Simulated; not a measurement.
# TiO: a faulty run and its cure

Someone meant to compute TiO with PBE, plane waves and PAW and wrote this input.

```yaml
crystal:
  lattice:
    - [4.989087772, 0.0, 0.0]
    - [-2.494543886, 4.3206767523, 0.0]
    - [0.0, 0.0, 2.87331344]
  atoms:
    - { symbol: Ti, position: [0.39444076, 0.0, 0.0] }
    - { symbol: Ti, position: [0.3333333333, 0.6666666667, 0.5] }
    - { symbol: Ti, position: [0.0, 0.0, 0.0] }
    - { symbol: O, position: [0.60555924, 0.60555924, 0.0] }
    - { symbol: O, position: [0.6666666667, 0.3333333333, 0.5] }
    - { symbol: O, position: [0.0, 0.39444076, 0.0] }
basis:
  ecutwfc: 420
kpoints:
  mp_grid: { grid: [12, 12, 12] }
hamiltonian:
  xc: pbe
scf:
  occupations: { method: gaussian, width: 0.1 }
  max_iter: 61
output:
  forces: true
  stress: true
  eigenvalues: true
```

Command:

```bash
dft run input.yaml --threads 1 --pin off --max-ram 2560MiB --backend cpu --events-out ev --progress --plain --runs-dir out
```

The program printed (HF is the Harris–Foulkes energy, dr2 the density residual in eV):

```text
Pseudopotential: Ti, paw, valence charge 12, recommended cutoff 420 eV (normal)
Pseudopotential: O, paw, valence charge 6, recommended cutoff 420 eV (normal)
Crystal: 6 atoms, lattice volume = 61.938 Å³
Basis set: ecut = 420 eV, 1251 PW (Γ), exchange–correlation on 72×72×40 points (8 copies of the dense FFT grid, shifted against one another)
Bands: 33, of which v1, the nominal top of the filled ones, is band 27 counted from 1 (26 counted from 0)
Symmetry: 2 space group operations
Space group: Pm (ITA 6), of the structure as read, at distance tolerance 4.0e-5 Å
k-points: 518 of 1728 (time reversal used)
Initial density: superposition of atomic densities, corrected by the library's trained network
SCF iter   1: HF=-9194.869832 eV  Δρ=2.38e-2  dr2=3.39e-1
SCF iter   2: HF=-9194.829324 eV  Δρ=1.08e-2  dr2=7.41e-2
SCF iter   3: HF=-9194.819229 eV  Δρ=2.29e-3  dr2=3.28e-3
SCF iter   4: HF=-9194.818767 eV  Δρ=5.39e-4  dr2=1.93e-4
SCF iter   5: HF=-9194.818743 eV  Δρ=2.03e-4  dr2=3.34e-5
SCF iter   6: HF=-9194.818658 eV  Δρ=7.28e-5  dr2=3.38e-6
SCF iter   7: HF=-9194.818659 eV  Δρ=2.21e-5  dr2=3.62e-7
SCF iter   8: F=-9194.818659 eV  HF=-9194.818659 eV  Δρ=5.58e-6  dr2=2.54e-8
SCF 1 converged in 8 iterations: F = -9194.818659 eV  dr2 = 2.54e-8
SCF converged after 8 iterations
Free energy (F): -9194.818659 eV
E sigma→0 (E₀):  -9194.802138 eV
Entropy (-TS):   -0.033041 eV (-5.507 meV/atom)
Fermi energy:    14.247441 eV
--- Forces (eV/Å), atoms counted from 1 ---
  atom   1  Ti     3.17872017     8.25485581     0.00000000
  atom   2  Ti     2.27617427    -7.61279722     0.00000000
  atom   3  Ti    -4.94538686    -0.36455662     0.00000000
  atom   4  O     -2.40464538     4.04342762     0.00000000
  atom   5  O     -2.11384814    -4.75736741     0.00000000
  atom   6  O      4.00900591     0.43660835     0.00000000
--- Stress (GPa, compression-positive) ---
       35.041830     -13.116618       0.000000
      -13.116619      12.567199       0.000000
        0.000000       0.000000      36.688885
  P = ⅓ Tr σ = 28.0993 GPa (280.993 kbar)
```

Task: What is the cause?
A. Fixed occupations on a metal
B. A cutoff far under the potentials' need
C. Two atoms' positions swapped
D. A smearing that washes the moments out
E. Lattice vectors converted from bohr twice

Result: C. Two unlike atoms sit on each other's sites. The cure is the atoms on their own sites.

Fix (which also takes the iteration limit of the reference run):

```diff
 crystal:
   atoms:
-    - { symbol: Ti, position: [0.39444076, 0.0, 0.0] }
+    - { symbol: Ti, position: [0.66666667, 0.33333333, 0.5] }
-    - { symbol: O, position: [0.6666666667, 0.3333333333, 0.5] }
+    - { symbol: O, position: [0.39444076, 0.0, 0.0] }
 scf:
-  max_iter: 61
```

Result of the mended run: a pressure of 2.53 GPa, no gap. The faulty run's energy lay 2.41 eV per atom higher.

The mended run took 56 s on 1 thread of Arm Neoverse N1 (shared host), peak memory 0.44 GiB.

This form isn't the usual stable structure of the compound.